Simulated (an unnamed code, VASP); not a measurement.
One calculation of GeSe, two programs

```
CELL_PARAMETERS angstrom
0.00000 2.75992 2.75992
2.75992 0.00000 2.75992
2.75992 2.75992 0.00000
ATOMIC_POSITIONS crystal
Ge 0.00000 0.00000 0.00000
Se 0.50000 0.50000 0.50000
```

Alike in both runs: task single point; functional PBE; k mesh 14 × 14 × 14; occupations gaussian, width 0.1 eV; no spin polarisation.

|  | VASP | unnamed code |
| --- | --- | --- |
| version | VASP 6.6.1 | unnamed code |
| potentials or method | VASP PAW PBE potentials, release 64 (Ge_d, Se) | scalar-relativistic, plane waves, PAW |
| plane-wave cutoff (eV) | 520 | 420 |
| valence electrons in the cell | 20 | 30 |

VASP gave:

| Property | Result |
| --- | --- |
| gap on the k mesh at the Fermi level (eV) | 0.32 |
| least direct gap on the mesh (eV) | 0.32 |
| pressure (GPa) | 5.3 |

Q: Which values does the unnamed code return?

A: gap on the k mesh at the Fermi level (eV): 0.32; least direct gap on the mesh (eV): 0.32; pressure (GPa): 5.2.

The two sets of potentials don't hold the same shells in valence.

A k mesh can miss the band edges.

Cost of the runs:

|  | VASP | unnamed code |
| --- | --- | --- |
| wall time | not given | 8.1 s |
| run on | 1 core | 1 thread |
| processor | AMD EPYC 9R45 (Zen 5) | not recorded |
| launch command | `mpirun -np 1 vasp_std > vasp.out` | `dft run input.yaml --threads 1 --pin off --max-ram 1331MiB --backend cpu --events-out ev --progress --plain --runs-dir out` |

Each time is that of a single run on a shared host, so it is rough. A time includes anything else that the run computed. The unnamed code was a development build. These times show the scale of the cost.
